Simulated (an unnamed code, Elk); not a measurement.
# unnamed-code LAPW against Elk on NbRu$_{3}$

```
Nb Ru
1.0
     3.88000    0.00000    0.00000
     0.00000    3.88000    0.00000
     0.00000    0.00000    3.88000
Nb Ru
1 3
Direct
  0.00000 0.00000 0.00000
  0.00000 0.50000 0.50000
  0.50000 0.00000 0.50000
  0.50000 0.50000 0.00000
```

Atoms are numbered in the order listed.

Conventional cell: a = 3.880 Å, b = 3.880 Å, c = 3.880 Å, α = 90.00°, β = 90.00°, γ = 90.00°. Nb (atom 1) has 12 Ru at 2.74 Å as nearest neighbours. Around Ru (atom 2) lie 4 Nb at 2.74 Å and 8 Ru at 2.74 Å.

The cell is COD entry 2310239, as deposited and not checked against the literature; nothing was relaxed.

Spin polarisation is left out, and whether a magnetic state lies lower isn't shown here.

Methods: DFT, PBE, all-electron LAPW, scalar-relativistic (unnamed code); DFT, PBE, all-electron APW+lo, Dirac cores, scalar-relativistic bands (Elk 11.2.3 with local patches).

For LAPW: a Γ-centred 9×9×9 k mesh, Fermi–Dirac smearing of 0.05 eV, basis error target 1 meV/atom, no spin polarisation. Elk uses a Γ-centred 8×8×8 k mesh, Fermi–Dirac smearing of 0.0544 eV, R·Kmax = 8 on the mean sphere radius, lmax = 10.

Levels are in eV from the Fermi level of each run, named by the unnamed code's filling and matched by band index.

```json
{"quantity": "third level below zero at Γ (0.000, 0.000, 0.000)", "unnamed code": "-1.754", "Elk": "-1.776", "difference": "-0.022"}
{"quantity": "lowest empty level at Γ (0.000, 0.000, 0.000)", "unnamed code": "0.484", "Elk": "0.475", "difference": "-0.009"}
{"quantity": "third empty level at Γ (0.000, 0.000, 0.000)", "unnamed code": "1.788", "Elk": "1.769", "difference": "-0.019"}
{"quantity": "third level below zero at R (0.500, 0.500, 0.500)", "unnamed code": "-1.844", "Elk": "-1.865", "difference": "-0.021"}
{"quantity": "highest filled level at R (0.500, 0.500, 0.500)", "unnamed code": "-1.444", "Elk": "-1.467", "difference": "-0.023"}
{"quantity": "lowest empty level at R (0.500, 0.500, 0.500)", "unnamed code": "1.051", "Elk": "1.030", "difference": "-0.021"}
{"quantity": "third empty level at R (0.500, 0.500, 0.500)", "unnamed code": "1.625", "Elk": "1.601", "difference": "-0.024"}
{"quantity": "third level below zero at X (0.000, 0.500, 0.000)", "unnamed code": "-0.389", "Elk": "-0.404", "difference": "-0.015"}
{"quantity": "highest filled level at X (0.000, 0.500, 0.000)", "unnamed code": "-0.302", "Elk": "-0.319", "difference": "-0.017"}
{"quantity": "lowest empty level at X (0.000, 0.500, 0.000)", "unnamed code": "0.890", "Elk": "0.882", "difference": "-0.008"}
{"quantity": "third empty level at X (0.000, 0.500, 0.000)", "unnamed code": "1.117", "Elk": "1.112", "difference": "-0.005"}
```

(1) How closely do the listed levels (all under 8 eV) agree, and where least?

## Answers

(1) On average within 17 meV; the largest difference is 24 meV, for the third empty level at R (0.500, 0.500, 0.500). Mesh, smearing or basis can differ between the runs, so the differences give a measure of numerical error and don't rank the programs.

Wall time with 4 atoms in the input: unnamed code, 90 s, on one thread (processor not recorded). Time covers all that its run computed. The unnamed code was a development build.
